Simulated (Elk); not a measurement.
**Bands of Li**

```
CELL_PARAMETERS angstrom
4.94887 0.00000 0.00000
-2.47443 4.28584 0.00000
0.00000 0.00000 2.88884
ATOMIC_POSITIONS crystal
Li 0.00000 0.00000 0.00000
Li 0.66667 0.33333 0.50000
Li 0.33333 0.66667 0.50000
```

Atom numbers follow the list: Li1, Li2, Li3.

Structure from Materials Project entry mp-1063005 (possibly hypothetical), not relaxed further.

Level of theory: DFT, PBE, all-electron APW+lo, Dirac cores, scalar-relativistic bands (Elk 11.2.3 with local patches).

Sampling and basis: a Γ-centred 8×8×11 k mesh, Fermi–Dirac smearing of 0.0544 eV, R·Kmax = 8 on the mean sphere radius, lmax = 10, no spin polarisation; no run of a second program bears this one out, and levels, gaps and moments can depend on Elk's basis and start.

Points in fractions of the reciprocal vectors of this cell: Γ (0, 0, 0), M (0.5, 0, 0), K (0.333, 0.333, 0), A (0, 0, 0.5), L (0.5, 0, 0.5), H (0.333, 0.333, 0.5). The path joins them by straight lines in the order Γ–M–K–Γ–A–L–H–A–L; legs that retrace an earlier one aren't tabulated. Energies are in eV from the Fermi level.

Q: Metal or insulator at this level of theory?

A: No gap opens: metallic or semimetallic.

Q: Tabulate bands 1 to 7, counted from the lowest band of the run, along the path.

A: 
| k (1/Å) | point | band 1 | band 2 | band 3 | band 4 | band 5 | band 6 | band 7 |
| --- | --- | --- | --- | --- | --- | --- | --- | --- |
| 0.00 | Γ | -46.59 | -46.57 | -46.47 | -3.57 | 2.07 | 2.07 | 2.13 |
| 0.10 |  | -46.59 | -46.57 | -46.47 | -3.53 | 1.48 | 1.57 | 2.60 |
| 0.21 |  | -46.59 | -46.58 | -46.47 | -3.44 | 0.81 | 1.12 | 2.90 |
| 0.31 |  | -46.59 | -46.58 | -46.47 | -3.29 | 0.15 | 0.75 | 3.03 |
| 0.42 |  | -46.59 | -46.58 | -46.47 | -3.07 | -0.47 | 0.46 | 3.06 |
| 0.52 |  | -46.59 | -46.58 | -46.47 | -2.79 | -1.05 | 0.25 | 3.05 |
| 0.63 |  | -46.59 | -46.58 | -46.47 | -2.44 | -1.57 | 0.13 | 3.03 |
| 0.73 | M | -46.59 | -46.58 | -46.47 | -2.05 | -2.03 | 0.09 | 3.03 |
| 0.84 |  | -46.59 | -46.58 | -46.47 | -2.02 | -2.00 | -0.10 | 3.30 |
| 0.94 |  | -46.59 | -46.58 | -46.47 | -1.93 | -1.91 | -0.54 | 3.97 |
| 1.05 |  | -46.59 | -46.58 | -46.47 | -1.78 | -1.76 | -1.05 | 4.86 |
| 1.16 | K | -46.58 | -46.58 | -46.47 | -1.58 | -1.54 | -1.54 | 5.86 |
| 1.26 |  | -46.59 | -46.58 | -46.47 | -2.02 | -1.30 | -1.27 | 5.35 |
| 1.37 |  | -46.59 | -46.58 | -46.47 | -2.42 | -0.96 | -0.94 | 4.87 |
| 1.47 |  | -46.59 | -46.58 | -46.47 | -2.77 | -0.57 | -0.55 | 4.43 |
| 1.58 |  | -46.59 | -46.58 | -46.47 | -3.06 | -0.12 | -0.10 | 4.01 |
| 1.69 |  | -46.59 | -46.58 | -46.47 | -3.28 | 0.39 | 0.40 | 3.60 |
| 1.79 |  | -46.59 | -46.58 | -46.47 | -3.44 | 0.94 | 0.94 | 3.16 |
| 1.90 |  | -46.59 | -46.57 | -46.47 | -3.53 | 1.52 | 1.52 | 2.66 |
| 2.00 | Γ | -46.59 | -46.57 | -46.47 | -3.57 | 2.07 | 2.07 | 2.13 |
| 2.11 |  | -46.59 | -46.57 | -46.47 | -3.53 | 2.12 | 2.12 | 2.18 |
| 2.22 |  | -46.59 | -46.57 | -46.47 | -3.43 | 2.25 | 2.25 | 2.31 |
| 2.33 |  | -46.59 | -46.57 | -46.47 | -3.26 | 2.46 | 2.46 | 2.53 |
| 2.44 |  | -46.59 | -46.57 | -46.47 | -3.03 | 2.76 | 2.76 | 2.84 |
| 2.55 |  | -46.59 | -46.57 | -46.46 | -2.73 | 3.14 | 3.14 | 3.24 |
| 2.66 |  | -46.59 | -46.57 | -46.46 | -2.36 | 2.89 | 3.60 | 3.60 |
| 2.76 |  | -46.58 | -46.57 | -46.46 | -1.93 | 2.07 | 4.12 | 4.12 |
| 2.87 |  | -46.58 | -46.56 | -46.46 | -1.43 | 1.29 | 4.68 | 4.68 |
| 2.98 |  | -46.58 | -46.56 | -46.46 | -0.90 | 0.58 | 5.20 | 5.20 |
| 3.09 | A | -46.58 | -46.56 | -46.46 | -0.51 | 0.13 | 5.37 | 5.45 |
| 3.19 |  | -46.58 | -46.56 | -46.46 | -0.48 | 0.15 | 5.14 | 5.23 |
| 3.30 |  | -46.58 | -46.56 | -46.46 | -0.39 | 0.22 | 4.56 | 4.77 |
| 3.40 |  | -46.58 | -46.57 | -46.46 | -0.23 | 0.32 | 3.87 | 4.25 |
| 3.51 |  | -46.58 | -46.57 | -46.46 | -0.02 | 0.44 | 3.20 | 3.76 |
| 3.61 |  | -46.58 | -46.57 | -46.46 | 0.23 | 0.58 | 2.61 | 3.36 |
| 3.72 |  | -46.58 | -46.57 | -46.46 | 0.48 | 0.69 | 2.15 | 3.09 |
| 3.82 | L | -46.58 | -46.57 | -46.46 | 0.60 | 0.73 | 1.96 | 2.99 |
| 3.93 |  | -46.58 | -46.57 | -46.46 | 0.65 | 0.74 | 1.92 | 3.01 |
| 4.03 |  | -46.58 | -46.57 | -46.46 | 0.77 | 0.78 | 1.79 | 3.05 |
| 4.14 |  | -46.57 | -46.57 | -46.46 | 0.82 | 0.98 | 1.57 | 3.13 |
| 4.25 | H | -46.57 | -46.57 | -46.46 | 0.84 | 1.27 | 1.27 | 3.24 |
| 4.36 |  | -46.57 | -46.57 | -46.46 | 0.81 | 0.90 | 1.67 | 3.18 |
| 4.47 |  | -46.58 | -46.57 | -46.46 | 0.54 | 0.71 | 2.16 | 3.30 |
| 4.58 |  | -46.58 | -46.57 | -46.46 | 0.21 | 0.56 | 2.73 | 3.59 |
| 4.70 |  | -46.58 | -46.57 | -46.46 | -0.07 | 0.41 | 3.39 | 3.99 |
| 4.81 |  | -46.58 | -46.57 | -46.46 | -0.28 | 0.28 | 4.10 | 4.49 |
| 4.92 |  | -46.58 | -46.56 | -46.46 | -0.43 | 0.19 | 4.81 | 5.00 |
| 5.04 |  | -46.58 | -46.56 | -46.46 | -0.50 | 0.14 | 5.30 | 5.38 |
| 5.09 | A | -46.58 | -46.56 | -46.46 | -0.51 | 0.13 | 5.37 | 5.45 |

Time and hardware: the Elk run behind this (3 atoms in its input) took 3.6 min of wall time on one thread of Arm Neoverse V1. Launch command: `OMP_NUM_THREADS=1 elk`. The host was shared with other jobs.
